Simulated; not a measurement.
## Calculated with an electronic-structure code: MnFeAs, single run

input.yaml:

```yaml
crystal:
  lattice:
    - [6.290923, 0.0, 0.0]
    - [-3.145461, 5.448102, 0.0]
    - [0.0, 0.0, 3.559801]
  atoms:
    - { symbol: Fe, position: [0.2557, 0.0, 0.0] }
    - { symbol: Fe, position: [0.7443, 0.7443, 0.0] }
    - { symbol: Fe, position: [0.0, 0.2557, 0.0] }
    - { symbol: As, position: [0.3333, 0.6667, 0.0] }
    - { symbol: As, position: [0.6667, 0.3333, 0.0] }
    - { symbol: As, position: [0.0, 0.0, 0.5] }
    - { symbol: Mn, position: [0.59, 0.0, 0.5] }
    - { symbol: Mn, position: [0.41, 0.41, 0.5] }
    - { symbol: Mn, position: [0.0, 0.59, 0.5] }
  symmetry: { tolerance: 0.0003 }
kpoints:
  mp_grid: { grid: [4, 4, 5], shift: [0, 0, 0] }
magnetization:
  spin_polarized: false
scf:
  occupations: { method: fermi_dirac }
  max_iter: many
hamiltonian:
  pseudopotentials: { kind: paw }
  xc: pbe
basis:
  ecutwfc: 420
output:
  forces: true
  stress: true
  eigenvalues: true
```

Launch command:

```bash
dft run input.yaml --threads 1 --pin off --max-ram 2560MiB --backend cpu --events-out ev --progress --plain --runs-dir out
```

Origin of the cell: a database entry, scaled a little.

Output:

```
Error: YAML parse error: error: line 23 column 13: invalid u64
  --> <input>:23:13
   |
21 | scf:
22 |   occupations: { method: fermi_dirac }
23 |   max_iter: many
   |             ^ invalid u64
24 | hamiltonian:
25 |   pseudopotentials: { kind: paw }
   |
```

Q: Why did it fail?

A: It holds a value of the wrong type: `scf.max_iter` typed as many. The input was rejected before any iteration.

The run behind this (9 atoms in its input) lasted 0.03 s of wall time on one thread of Intel Xeon 6975P-C (Granite Rapids). The host was shared, so the time is rough. The program was a development build.
